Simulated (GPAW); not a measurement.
Set up this calculation in GPAW 26.7.0, as an ASE script.

```
Task                : single point
Functional          : PBE
Potentials or basis : GPAW PAW data sets (gpaw-data 1.2.1)
Cutoff              : 600 eV
Basis               : pw
k mesh              : 9 × 9 × 9
Occupations         : gaussian, width 0.019 eV
Spin                : collinear spin, ferromagnetic start
Starting moments    : [1.0, 1.0] μB
Maxiter             : 150
```

The structure of TiNi lies in POSCAR:

```
TiNi
1.0
    2.9880661300      0.0000000000      0.0000000000
    0.0000000000      2.9880661300      0.0000000000
    0.0000000000      0.0000000000      2.9880661300
Ni Ti
1 1
Direct
    0.0000000000      0.0000000000      0.0000000000
    0.5000000000      0.5000000000      0.5000000000
```

The cell comes from a database or a generator and needn't be the stable form of this composition.

The input as run:

run.py

```python
from ase.dft.bandgap import bandgap
from ase.io import read, write
from ase.units import Bohr, GPa
from gpaw import GPAW, PW
from gpaw.elf import elf_from_dft_calculation

atoms = read('POSCAR')
atoms.set_initial_magnetic_moments([1.0, 1.0])

calc = GPAW(mode=PW(600),
            xc='PBE',
            kpts={'size': (9, 9, 9), 'gamma': True},
            occupations={'name': 'methfessel-paxton', 'order': 0, 'width': 0.019000000000000003},
            nbands=27,
            convergence={'density': 1e-05, 'energy': 1e-05},
            maxiter=150,
            txt='gpaw.txt')
atoms.calc = calc
energy = atoms.get_potential_energy()
forces = atoms.get_forces()
stress = atoms.get_stress()
calc.write('gs.gpw')
write('result.traj', atoms)
print(f'Energy: {energy:.6f} eV')
print('Forces (eV/A):')
print(forces.round(4))
print('Stress (GPa):', (stress / GPa).round(3))
print('Moments:', calc.get_magnetic_moments().round(3))
print('Fermi level:', round(calc.get_fermi_level(), 4), 'eV')
print(f'Gap: {bandgap(calc)[0]:.4f} eV, direct: {bandgap(calc, direct=True)[0]:.4f} eV')

# fields on the real-space grid
write('density.cube', atoms, data=calc.get_pseudo_density() * Bohr**3)
write('potential.cube', atoms, data=calc.get_electrostatic_potential())
write('spin.cube', atoms, data=(calc.get_pseudo_density(spin=0) - calc.get_pseudo_density(spin=1)) * Bohr**3)
write('elf.cube', atoms, data=elf_from_dft_calculation(calc).data)
```

Potentials or basis: GPAW PAW data sets (gpaw-data 1.2.1), pw.

The run is started by

```bash
$ OMP_NUM_THREADS=1 python run.py
```

Results of the run:

The pressure is 4.1 GPa, the band gap on the k mesh is none (metal or under the smearing width) and the net moment is 0.35 μB per cell. The site moments are Ni +0.15; Ti +0.13 μB.

Caveat: the stock nickel data set gives pressures a few GPa off other programs.

Run time: 53 s on 1 thread of Arm Neoverse V1, on a shared host, peak memory 0.17 GiB.
